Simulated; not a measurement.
## Ta₂O₅: a ladder of calculations

Cell of run 1: a computed structure from the Materials Project (it need not be an observed phase), atoms as given.

Space group Pbam (No. 55); a = 5.9983, b = 10.4070, c = 3.6819 Å.

```
site  Wyckoff  site symmetry       x       y       z
  Ta       4h            ..m  0.2127  0.8617  0.5000
  O5       4g            ..m  0.2865  0.9016  0.0000
  O9       4h            ..m  0.5271  0.7783  0.5000
 O13       2b          ..2/m  0.0000  0.0000  0.5000
```

One atom of each set is listed.

Relaxed positions (PBE, cell held):

Ta (0.2087, 0.8610, 0.5000)
O5 (0.2824, 0.8994, 0.0000)
O9 (0.5195, 0.7760, 0.5000)
O13 (0.0000, 0.0000, 0.5000)

All runs are DFT with the program (plane waves and PAW, scalar-relativistic unless spin–orbit coupling is named, Γ-centred meshes, Fermi–Dirac smearing where given) in this cell.

Run 1: PBE, gradients read without the response of the cores, atoms as given; 420 eV, 4×3×7 k-points, smearing 0.02 eV.
Run 2: PBE, gradients read without the response of the cores, atoms relaxed; 420 eV, 4×3×7 k-points, smearing 0.02 eV.
Run 3: r2SCAN, gradients read without the response of the cores, at the relaxed atoms; 500 eV, 4×3×7 k-points, smearing 0.02 eV.

```json
{"run": "1", "Ta V_zz (η)": "29.5 (0.60)", "O5 V_zz (η)": "4.10 (0.51)", "O9 V_zz (η)": "3.52 (0.76)", "O13 V_zz (η)": "3.92 (0.76)"}
{"run": "2", "Ta V_zz (η)": "?", "O5 V_zz (η)": "?", "O9 V_zz (η)": "?", "O13 V_zz (η)": "?"}
{"run": "3", "Ta V_zz (η)": "31.5 (0.50)", "O5 V_zz (η)": "4.19 (0.66)", "O9 V_zz (η)": "3.48 (0.79)", "O13 V_zz (η)": "3.91 (0.81)"}
```

V_zz in 10²¹ V/m².

Problem. Estimate the row of run 2.

Solution. Ta: 30.7 (0.52); O5: 4.02 (0.54); O9: 3.40 (0.78); O13: 3.78 (0.75). It lies nearest to run 3, from whose tensors on these sites it differs by 0.79 at most (largest principal value of the difference, on Ta). Taken one at a time, the positions of the atoms (as given or relaxed) move the tensors on these sites by up to 1.59 (largest principal value of the change, on Ta), the functional (r2SCAN with its higher cutoff) by 0.79 (Ta).

Without spin–orbit coupling the gradients at and beside Ta can be off by some per cent, at some sites by more. In runs 1, 3 the atoms aren't at the calculated equilibrium (largest force 0.28, 0.27 eV/Å).

Time and hardware: 3 timed runs behind this (inputs of 14 atoms) took 29 to 57 s of wall time each, on one thread of Intel Xeon Platinum 8488C (Sapphire Rapids). Launch command: `dft run input.yaml --threads 1 --pin off --max-ram 3072MiB --backend cpu --events-out ev --progress --plain --runs-dir out`. The hosts were shared, and the program was a development build.
